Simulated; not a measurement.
# GdSe

```
Gd Se
1.0
     0.00000    2.88550    2.88550
     2.88550    0.00000    2.88550
     2.88550    2.88550    0.00000
Gd Se
1 1
Direct
  0.00000 0.00000 0.00000
  0.50000 0.50000 0.50000
```

Atoms are numbered in the order listed.

The cell is COD entry 9008640, as deposited and not checked against the literature; nothing was relaxed.

Semilocal functionals without a Hubbard term describe localised f shells poorly; where the shell is localised, the real material differs.

Other magnetic orders may lie lower; this is the state that the run reached.

No spin–orbit coupling, which matters for the heavy atoms here.

Levels of theory: DFT, PBE, all-electron LAPW, scalar-relativistic; DFT, PBE, PAW with the program's default frozen-core files, scalar-relativistic.

For LAPW: a Γ-centred 12×12×12 k mesh, Fermi–Dirac smearing of 0.05 eV, basis error target 0.25 meV/atom, spin-polarised from start moments Gd1 7 μB. PAW takes a cutoff of 420 eV at this cell. The runs share mesh, smearing and spin set-up. Values come from LAPW unless marked.

```yaml
Bader_charges_from_the_PAW_run: Gd1 +1.47, Se2 -1.47 e
Pressure_at_this_cell: 33.7 kbar
Density_of_states_at_the_Fermi_level_0.2_eV_bin: 2.09 states/eV per cell
Moments_in_the_spheres: Gd1 6.81, Se2 -0.03 μB
Volume_per_atom: 24.02 Å³
```

(1) Give the computed value. Moment of the cell.

(2) Predict this quantity. Löwdin charges (with 0.07 e of the cell spilling out of the atomic basis, so their sizes and signs hang on that basis).

(3) Give the computed value. Band gap.

Answers

(1) 6.79 μB.

(2) Gd1 0.22, Se2 -0.15 e.

(3) none: bands cross the Fermi level, a metal.

Time and hardware: of two timed runs behind this (inputs of 2 atoms), the shorter took 34 s of wall time and the longer 2.3 min, on one thread of Arm Neoverse V1. Launch command: `dft run input.yaml --threads 1 --pin off --max-ram 3072MiB --backend cpu --events-out ev --progress --plain --runs-dir out`. The hosts were shared with other jobs. The program was a development build.
